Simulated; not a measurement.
## Li$_{2}$CaGeO$_{4}$ in the program, settings compared

input.yaml:

```yaml
crystal:
  lattice:
    - [-2.581934, 2.581934, 3.312168]
    - [2.581934, -2.581934, 3.312168]
    - [2.581934, 2.581934, -3.312168]
  atoms:
    - { symbol: O, position: [0.348, 0.348, 0.398] }
    - { symbol: O, position: [0.652, 0.05, 0.0] }
    - { symbol: O, position: [0.95, 0.95, 0.602] }
    - { symbol: O, position: [0.05, 0.652, 0.0] }
    - { symbol: Ca, position: [0.5, 0.5, 0.0] }
    - { symbol: Ge, position: [0.0, 0.0, 0.0] }
    - { symbol: Li, position: [0.75, 0.25, 0.5] }
    - { symbol: Li, position: [0.25, 0.75, 0.5] }
kpoints:
  mp_grid: { grid: [5, 5, 5], shift: [0, 0, 0] }
magnetization:
  spin_polarized: true
scf:
  occupations: { method: fermi_dirac, width: 0.0335 }
hamiltonian:
  pseudopotentials: { kind: paw }
  xc: r2scan
basis:
  ecutwfc: 500
total_charge: 1.0
output:
  forces: true
  stress: true
  eigenvalues: true
```

Run with:

```bash
dft run input.yaml --threads 1 --pin off --max-ram 2560MiB --backend cpu --events-out ev --progress --plain --runs-dir out
```

Origin of the cell: a database entry, scaled a little.

Output of this run (shortened):

```
Pseudopotentials: kind: paw
Pseudopotential: O, paw, valence charge 6, recommended cutoff 500 eV (meta_gga), O.paw
Pseudopotential: Ca, paw, valence charge 10, recommended cutoff 500 eV (meta_gga), Ca.paw
Pseudopotential: Ge, paw, valence charge 14, recommended cutoff 500 eV (meta_gga), Ge.paw
Pseudopotential: Li, paw, valence charge 3, recommended cutoff 500 eV (meta_gga), Li.paw
Functional definition: r2SCAN
  exchange = r2scan_x(k0 = k0, k1 = k1, a1 = a1)
  correlation = r2scan_c
Crystal: 8 atoms, lattice volume = 88.321 Å³
Basis set: ecut = 500 eV, 2197 PW (Γ), exchange–correlation on 144×144×144 points (64 copies of the dense FFT grid, shifted against one another)
Bands: 35, of which v1, the nominal top of the filled ones, is band 27 counted from 1 (26 counted from 0)
[… 14 lines left out …]
Initial density: superposition of atomic densities (chi_scale 0.1, normalization cell, long waves kept (reshape's long-wave potential 0.01 eV rms))
Functional: x = r2scan, c = r2scan; τ floored in thin density (d = 2e-4 eV/Å³)
SCF iter   1: F=—  HF=-8825.486002 eV  Δρ=5.47e-2  dr2=7.29e0  dr2_τ=8.39e-2  dr2_m=0.00e0  M=0.000 μB ∫|m|=0.000 μB
SCF iter   2: F=—  HF=-8824.244272 eV  Δρ=3.90e-2  dr2=4.04e0  dr2_τ=1.46e-2  dr2_m=0.00e0  M=0.000 μB ∫|m|=0.000 μB  defer=37
SCF iter   3: F=—  HF=-8823.127347 eV  Δρ=2.00e-2  dr2=3.35e-1  dr2_τ=2.04e-2  dr2_m=2.30e-1  M=1.000 μB ∫|m|=1.000 μB  defer=39
SCF iter   4: F=—  HF=-8823.300270 eV  Δρ=9.95e-3  dr2=3.37e-1  dr2_τ=2.93e-3  dr2_m=1.13e-2  M=1.000 μB ∫|m|=1.066 μB  defer=60
SCF iter   5: F=—  HF=-8823.296093 eV  Δρ=5.54e-3  dr2=1.46e-1  dr2_τ=1.00e-3  dr2_m=3.85e-3  M=1.000 μB ∫|m|=1.089 μB  defer=94
[… 3 lines left out …]
SCF iter   9: F=—  HF=-8823.294273 eV  Δρ=2.71e-4  dr2=7.36e-5  dr2_τ=1.34e-6  dr2_m=1.29e-5  M=1.000 μB ∫|m|=1.127 μB  defer=94
SCF iter  10: F=—  HF=-8823.294297 eV  Δρ=6.80e-5  dr2=2.97e-6  dr2_τ=5.27e-8  dr2_m=1.24e-6  M=1.000 μB ∫|m|=1.126 μB  defer=94
SCF iter  11: F=—  HF=-8823.294299 eV  Δρ=1.73e-5  dr2=2.63e-7  dr2_τ=3.83e-9  dr2_m=8.80e-8  M=1.000 μB ∫|m|=1.126 μB  defer=94
SCF iter  12: F=-8823.294299 eV  HF=-8823.294299 eV  Δρ=3.77e-6  dr2=3.12e-8  dr2_τ=2.71e-10  dr2_m=2.30e-9  M=1.000 μB ∫|m|=1.126 μB
SCF iter  13: F=-8823.294299 eV  HF=-8823.294299 eV  Δρ=7.57e-7  dr2=2.52e-9  dr2_τ=2.45e-11  dr2_m=4.94e-11  M=1.000 μB ∫|m|=1.126 μB
SCF 1 converged in 13 iterations: F = -8823.294299 eV  dr2 = 2.52e-9
SCF converged after 13 iterations
Magnetization: 1.0000 μB (27.0000 up, 26.0000 down)
Absolute magnetization: 1.1255 μB (∫|ρ↑−ρ↓|, with the PAW one-centre terms)
Spin contamination: 0.0045 ħ² per cell (⟨S²⟩ above its minimum at these occupations)
Per-site moments (μB) at R_I (Å): [(0.217427, 0.724661), (0.217427, 0.724661), (0.217427, 0.724661), (0.217427, 0.724661), (-0.004469, 0.993951), (-0.005180, 0.724661), (0.001809, 0.816661), (0.001809, 0.816661)]
Free energy (F): -8823.294299 eV
Harris-Foulkes:  -8823.294299 eV  (|F-HF|=1.75e-10)
Internal energy: -8823.277022 eV  (E = F + TS)
E sigma→0 (E₀):  -8823.285661 eV
Entropy (-TS):   -0.017277 eV (-2.160 meV/atom)
Fermi energy:    4.778772 eV
--- Per-component energies (eV) ---
  E_band       = -516.290544
  E_kinetic    = 1127.922974
  E_local      = -4876.337493  (includes V_loc(G=0)·N_el)
  E_nonlocal   = 612.777605
  E_hartree    = 1927.426376
  E_xc         = -513.211440
  E_vxc        = -705.664678  (∫ρ·V_xc dr)
  E_paw        = -3586.190143  (= ΣΔE_a)
  E_vpaw       = -574.851754  (= ΣTr[D̂ρ^β])
  E_aug_tail   = 0.003897  (compensation charges beyond the density's cutoff)
  E_vtau       = 45.006686  (kinetic-family band-sum trace: ∫τ·v_τ [+ j·A + Jᵃ·Aᵃ] dr)
  E_ewald      = -3514.234604
  E_core_change = -1.434195  (= ΣΔE_core)
  E_smearing   = -0.017277  (= −TS)
[… 7 lines left out …]
  atom   4  O     -0.190895     0.190895    -0.146614
  atom   5  Ca     0.000000    -0.000000     0.000000
  atom   6  Ge    -0.000000     0.000000     0.000000
  atom   7  Li    -0.000000     0.000000     0.000000
  atom   8  Li    -0.000000     0.000000    -0.000000
  max |Σ_I F_I| component: 2.91e-17 eV/Å
--- Stress (GPa, compression-positive) ---
       11.821606      -0.000000      -0.000000
       -0.000000      11.821606       0.000000
       -0.000000       0.000000      10.194882
  P = ⅓ Tr σ = 11.2794 GPa (112.794 kbar)
```

The same input was run again with these changes:

1. `crystal.symmetry` default → { detect: false }; `scf.n_extra_bands` default → 4
2. `scf.occupations.width` 0.0335 → default; `scf.occupations.method` fermi_dirac → tetrahedron
3. `scf.occupations.method` fermi_dirac → methfessel_paxton; `scf.occupations.width` 0.0335 → 0.001; `scf.mixing.algorithm` default → anderson; `scf.mixing.beta` default → 0.3; `scf.mixing.ndim` default → 2
4. `hamiltonian.pseudopotentials` { kind: paw } → { kind: nc, accuracy: standard }; `accuracy` default → medium; `hamiltonian.dispersion` default → d4

```
 run        end  SCF iterations  P (GPa)  max force component (eV/Å)  moment (μB)  ΔE(σ→0) (meV/atom)
base  converged              13        –                       0.191         1.00                   0
   1  converged              16        –                       0.191         1.00                0.00
   2  converged              13        –                       0.196         1.00                0.02
   3  converged              19        –                       0.191         1.00               -0.04
   4  converged              11        –                       0.703         1.00                   –
```

Energies are compared only where functional, datasets, charge and starting cell are the same.

Caveats of the base run: charged cell with a uniform background, whose pressure depends on convention; one start, so the magnetic state may not be the lowest; spin is on but no moment was typed; the k mesh is coarse if the cell is a metal.

Run 2: forces and stress under tetrahedra may miss the slope of the energy.
Run 4: the cutoff lies below the datasets' advice; the norm-conserving files were made for PBE, not for this functional.

Time of the base run: 18 s of wall time on 1 CPU thread(s) of a shared host, from the program's own first density.
